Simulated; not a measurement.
**VSe2 (C2/m): equation of state**

An exercise on one series of results from a longer session: the logs are not shown, and one member is left open.

Program: an electronic-structure code. Level of theory: DFT PBE+U (U_eff = 3.2 eV on V 3d), scalar-relativistic, plane waves, PAW. These are calculated values, not measurements.

These runs use a low cutoff (300 eV) and a coarse mesh on purpose, to show what cheap settings give: their numbers aren't properties of the material.

The runs add the D3(BJ) dispersion term to the functional named.

## The starting structure

It takes space group C2/m (No. 12, monoclinic). The conventional cell has a = 5.938 Å, b = 3.484 Å, c = 5.927 Å, α = 90.00°, β = 90.12°, γ = 90.00°. V (site symmetry 2/m) has 6 Se at 2.52 to 2.55 Å as nearest neighbours. Around Se (site symmetry m) lie 3 V at 2.52 to 2.55 Å.

Cell or atoms stand a little off a more symmetric structure (P-3m1 at a tolerance of 0.3 Å), so results at this geometry aren't those of that ideal crystal.

As a file:

```
V Se
1.0
    -1.74222    2.97532    5.93051
     1.74222   -2.96305    5.92432
     1.74222    2.96305   -5.92432
V Se
2 4
Direct
  0.00000 0.00000 0.00000
  0.50000 0.50000 0.00000
  0.47000 0.13128 0.33872
  0.53000 0.86872 0.66128
  0.97000 0.63128 0.33872
  0.03000 0.36872 0.66128
```

An earlier run at PBE+U (U_eff = 3.2 eV on V 3d) left this cell at 20.442 Å³/atom and 0.00 GPa (6×6×6 mesh). The large moments point both ways and cancel.

Volume factors to run: 0.980, 1.020, 0.960, 1.040.

The first run:

The input, input.yaml:

```yaml
crystal:
  lattice:
    - [-1.730527614, 2.9553556944, 5.8907082971]
    - [1.730527614, -2.943161044, 5.8845533091]
    - [1.730527614, 2.943161044, -5.8845533091]
  atoms:
    - { symbol: V, position: [0.0, 0.0, 0.0], spin: 1.8 }
    - { symbol: Se, position: [0.4699960207, 0.1312789006, 0.3387171202] }
    - { symbol: Se, position: [0.5300039793, 0.8687210994, 0.6612828798] }
    - { symbol: V, position: [0.5, 0.5, 0.0], spin: -1.8 }
    - { symbol: Se, position: [0.9699961149, 0.6312788957, 0.3387172192] }
    - { symbol: Se, position: [1.0300038851, 1.3687211043, 0.6612827808] }
basis:
  ecutwfc: 300
  ecutrho_ratio: 4
kpoints:
  mp_grid: { grid: [6, 6, 6] }
hamiltonian:
  xc: pbe
  hubbard:
    sites:
      - { species: V, l: d, u_eff: 3.25, starting_ns: start.occupation_matrices }
    ns_hold: { iters: 6 }
  dispersion: d3bj
scf:
  occupations: { method: gaussian, width: 0.05 }
  lower_state_search: "off"
output:
  forces: true
  stress: true
  eigenvalues: true
  populations: true
magnetization:
  spin_polarized: true
relax:
  f_tol: 0.01
  max_steps: 40
  cell: { stress_tol: 0.1, fix: [volume] }
```

start.occupation_matrices holds the open shells' occupation matrices from the neighbouring geometry.

Started as:

```
$ dft run input.yaml --threads 2 --pin off --max-ram 5120MiB --backend cpu --events-out ev --progress --plain --runs-dir out
```

Among the steps run: Scaling the volume by 0.980; At 1.020 of the relaxed volume; At 0.960 of the relaxed volume; Volume × 1.040.

One table of the session follows, with a row left open; its other results are not shown here.

It belongs to the step «Energy and pressure against volume». 

```
volume (Å³/atom)  energy (meV/atom)  pressure (GPa)  moment of atom 1 (μB)
          19.624               4.72            1.94                   1.61
          20.033               1.04            0.89                   1.62
          20.442               0.00            0.00                   1.64
          20.850                  ?               ?                      ?
          21.259               3.64           -1.34                   1.66
```

Q: Estimate the row for volume (Å³/atom) = 20.850 from the others.

Worked estimate for «energy (meV/atom)». A straight line through the neighbours (20.442, 0.00) and (21.259, 3.64) gives 0.00 + (3.64 − 0.00) × (20.850 − 20.442) / (21.259 − 20.442) = 1.82; a parabola fitted to 3 rows on both sides gives 0.87.

The run gave: energy (meV/atom): 0.69; pressure (GPa): -0.76; moment of atom 1 (μB): 1.65. In «energy (meV/atom)» the line misses by +1.13 and the parabola by +0.18.

Caveats from the session: Warnings in the runs' records: cutoff below recommended, filled band counts differ across k points, anti translation declined.

Timing: 5 of the runs behind this (inputs of 6 atoms) took 3.2 to 9 min of wall time each (median 6.7 min), on 2 threads of Arm Neoverse N1. The hosts were shared, and the program was a development build.
